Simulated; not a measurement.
# TiOs: moving Ti off its site

TiOs, Pm-3m, a = 3.080 Å (as given, not relaxed at this level: -4.6 GPa). The structure is a COD entry; whether it is the stable form wasn't checked. The program: PBEsol, PAW, 420 eV, Γ-centred 16×16×16 mesh on 2 atoms, Gaussian smearing 0.15 eV; no spin polarisation.

```
Ti Os
1.0
     3.08000    0.00000    0.00000
     0.00000    3.08000    0.00000
     0.00000    0.00000    3.08000
Ti Os
1 1
Direct
  0.50000 0.50000 0.50000
  0.00000 0.00000 0.00000
```

Atom 1 (Ti) moves by x along the unit vector (-0.577, -0.577, -0.577), with its periodic images; all else is held. y is the free energy of the cell over the start, F the force along the path summed over the moved atoms. Symmetry makes y even in x.

```tsv
x (Å)	y (meV)	F (eV/Å)
-0.1000	?	?
-0.0500	8.81	0.35
0.0000	0.00	0.00
0.0125	0.55	-0.09
0.0250	2.20	-0.18
0.0375	4.95	-0.26
0.0625	13.79	-0.44
0.0750	19.89	-0.53
0.0875	27.12	-0.62
```

Fit y = c2 x² + c4 x⁴ to the energies of the other rows, give the force constant, and predict energy and force of the missing row.

Least squares on the rows shown. y = 3516.8 x² + 3346.6 x⁴. The force constant is 2 c2 = 7.03 eV/Å², for the cell as given, at -4.6 GPa (for all images moving together, not for a lone atom). With two atoms in a cubic cell this is the optical mode at Γ (in a metal it hangs on mesh and smearing): ω = 521.5 √(2 c2/μ) = 224 cm⁻¹ for μ = 38.24 u. The force −dy/dx at the missing row is 0.72 eV/Å (computed 0.72). At x = -0.1000 the fit asked for gives 35.50 meV. The run gave 35.50 meV, the same to the digits shown.

Spin–orbit coupling is left out, which can shift energies with elements as heavy as these.

Run times: 9 of the runs behind this (PBEsol single point; inputs of 2 atoms) took 6.1 to 20 s of wall time each (median 15 s), on one thread of Arm Neoverse V1 or Arm Neoverse V2. Launch command: `dft run input.yaml --threads 1 --pin off --max-ram 2560MiB --backend cpu --events-out ev --progress --plain --runs-dir out`. The hosts were shared, and the program was a development build.
